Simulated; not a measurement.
# NiHg: pressure against volume

One table from this session's results is given with a row withheld; the runs are named, their logs left out.

Method: DFT r²SCAN, scalar-relativistic.

## The starting structure

The structure is tetragonal, space group P4/mmm (No. 123). The conventional cell has a = 3.102 Å, b = 3.102 Å, c = 3.258 Å, α = 90.00°, β = 90.00°, γ = 90.00°. Around Ni (site symmetry 4/mmm) lie 8 Hg at 2.73 Å and 4 Ni at 3.10 Å. Around Hg (site symmetry 4/mmm) lie 8 Ni at 2.73 Å and 4 Hg at 3.10 Å.

Coordinates:

```
Ni Hg
1.0
     3.10170    0.00000    0.00000
     0.00000    3.10170    0.00000
     0.00000    0.00000    3.25815
Ni Hg
1 1
Direct
  0.50000 0.50000 0.50000
  0.00000 0.00000 0.00000
```

Structure from a Materials Project entry, not relaxed further.

Atoms are numbered in the order of the input: Ni1, Hg2.

The first run:

Contents of input.yaml:

```yaml
crystal:
  lattice:
    - [3.0389179189, 0.0, 0.0]
    - [0.0, 3.0389179189, 0.0]
    - [0.0, 0.0, 3.1922081922]
  atoms:
    - { symbol: Ni, position: [0.5, 0.5, 0.5] }
    - { symbol: Hg, position: [0.0, 0.0, 0.0] }
kpoints:
  mp_grid: { grid: [11, 11, 10] }
scf:
  occupations: { method: fermi_dirac, width: 0.05 }
hamiltonian:
  xc: r2scan
  pseudopotentials: { kind: all_electron, lapw: { basis_error: 0.00025 } }
output:
  forces: true
  stress: true
  eigenvalues: true
```

Steps of the session up to this table: Volume × 0.9405, LAPW; Volume × 0.9405, PAW; Volume × 0.9405, crystal datasets; Volume × 0.98, LAPW; Volume × 0.98, PAW; Volume × 1.02, LAPW; Volume × 1.02, PAW; Volume × 1.06, LAPW; Volume × 1.06, PAW; Volume × 1.06, crystal datasets.

One table of the session follows, with a row left open; its other results are not shown here.

It belongs to the step «The equation of state». 

```
          method  volume (Å³/atom)  pressure (GPa)
            LAPW            14.740            3.21
            LAPW            15.359           -2.61
            LAPW            15.673           -5.01
            LAPW            15.986               ?
            LAPW            16.613          -10.51
             PAW            14.740            3.16
             PAW            15.359           -2.65
             PAW            15.673           -5.05
             PAW            15.986           -7.14
             PAW            16.613          -10.54
crystal datasets            14.740            3.22
crystal datasets            15.673           -4.99
crystal datasets            16.613          -10.49
```

**Question.** Estimate the row for LAPW, 15.986.

**Answer.** pressure (GPa): -7.11. In the column «pressure (GPa)» it lies between PAW, 15.986 (-7.14) and PAW, 15.673 (-5.05).

Caveats from the session: Shape and positions are held, so a fully relaxed modulus can be lower. Spin polarisation is left out here, though a magnetic state may lie well lower. Warnings in the runs' records: gradients without spin orbit, crystal datasets made.

Timing: 13 timed runs behind this (inputs of 2 atoms) took 14 s to 2 min of wall time each (median 43 s), on one thread (processor not recorded). The program was a development build.
